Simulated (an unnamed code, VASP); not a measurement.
**AgO in VASP and in the unnamed code**

```
Ag O
1.0
     0.00000    2.40476    2.40476
     2.40476    0.00000    2.40476
     2.40476    2.40476    0.00000
Ag O
1 1
Direct
  0.00000 0.00000 0.00000
  0.25000 0.25000 0.25000
```

Alike in both runs: task single point; functional PBE; k mesh 12 × 12 × 12; no spin polarisation.

|  | VASP | unnamed code |
| --- | --- | --- |
| version | VASP 6.6.1 | unnamed code |
| potentials or method | VASP PAW PBE potentials, release 64 (Ag, O) | PAW plane waves |
| plane-wave cutoff (eV) | 520 | 420 |
| occupations | fermi-dirac, width 0.1 eV | fermi-dirac |
| valence electrons in the cell | 17 | 25 |

```tsv
	VASP	unnamed code	unnamed code less VASP
pressure (GPa)	18.7	18.8	+0.12
```

The two sets of potentials don't hold the same shells in valence.

Caveats: so large a pressure means that the cell lies far from this level's equilibrium, or that cutoff or potentials fall short (VASP); an odd number of electrons without spin polarisation forces a metal; a magnetic or distorted state may lie lower.
